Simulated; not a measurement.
## Calculated gradients around a point defect for AgBr with iodine replacing Br

Defect: iodine replacing Br, neutral cell, 54 atoms; a supercell of AgBr (rock salt type, Fm-3m) built from an entry of the Crystallography Open Database (COD), with the ions relaxed around the defect (PBE).

```cif
data_Ag27IBr26
_symmetry_space_group_name_H-M 'Fm-3m'
_symmetry_Int_Tables_number 225
_cell_length_a 17.2209
_cell_length_b 17.2209
_cell_length_c 17.2209
_cell_angle_alpha 90.000
_cell_angle_beta 90.000
_cell_angle_gamma 90.000
loop_
_atom_site_label
_atom_site_type_symbol
_atom_site_symmetry_multiplicity
_atom_site_Wyckoff_symbol
_atom_site_fract_x
_atom_site_fract_y
_atom_site_fract_z
Ag1 Ag 32 f 0.3334 0.8334 0.8334
Ag2 Ag 24 e 0.5000 0.0000 0.8297
Ag6 Ag 48 h 0.8334 0.1666 0.0000
Ag27 Ag 4 a 0.0000 0.5000 0.5000
I I 4 b 0.5000 0.0000 0.0000
Br29 Br 48 i 0.6677 0.1677 0.0000
Br32 Br 32 f 0.8333 0.1667 0.1667
Br42 Br 24 e 0.0000 0.5000 0.3342
```

One atom of each set is listed; the run and its k-mesh use a cell of 54 atoms with edges of 12.18, 12.18, 12.18 Å.

All values are calculated (DFT, PBE, plane waves and PAW, scalar-relativistic, 420 eV cutoff, Γ-centred 2×2×2 k-points, Fermi–Dirac smearing 0.01 eV), not measured.

V_zz is the principal component of the electric field gradient with the largest magnitude, η = (V_xx − V_yy)/V_zz and C_Q = eQV_zz/h.

Moments used: Q(127I) = -688.2 mb; Q(79Br) = 308.7 mb. A dash for C_Q marks nuclei without such a moment.

Problem. List the sites by distance from the defect with their parameters.

Solution. The run is not spin-polarised.

| site | atoms alike | distance (Å) | V_zz (10²¹ V/m²) | η | C_Q (MHz) |
| --- | --- | --- | --- | --- | --- |
| I | 1 | 0.00 | 0.00 | – | 0 |
| Ag2 | 6 | 2.93 | -0.97 | 0.00 | – |
| Br29 | 12 | 4.08 | -1.75 | 0.53 | -13.1 |
| Ag1 | 8 | 4.97 | 0.085 | 0.00 | – |
| Br42 | 6 | 5.76 | 1.45 | 0.00 | 10.8 |
| Ag6 | 12 | 6.42 | -0.22 | 0.19 | – |
| Br32 | 8 | 7.03 | 0.28 | 0.00 | 2.06 |
| Ag27 | 1 | 8.61 | 0.00 | – | – |

In the pure host every site is cubic and has no gradient, so all of these come from the defect and its images.

The impurity has 6 Ag at 2.93 Å.

The defect repeats with the cell of 54 atoms, so it feels its images. Ag6, Br32 and Ag27 lie about as near to a second image as to the first, so V_zz and η there (zeros too) aren't those beside a lone defect. The relaxation keeps the site symmetry m-3m of the start, so the impurity can't leave its site; a start off the site could end lower. Without spin–orbit coupling the gradients at and beside I can be off by some per cent, at some sites by more. With a gap of 0.7 eV on this mesh, small gradients can still move by 0.1 × 10²¹ V/m² or more as the k-mesh gets denser.

The relaxation (3 steps) took 2.2 min of wall time (8.8 min of CPU time) and 6.4 GiB at its peak, on 4 threads of Arm Neoverse V1 (aarch64; 8 cores open to the job, memory cap 8.0 GiB, no GPU), a shared host with a load of 0.3 a core.
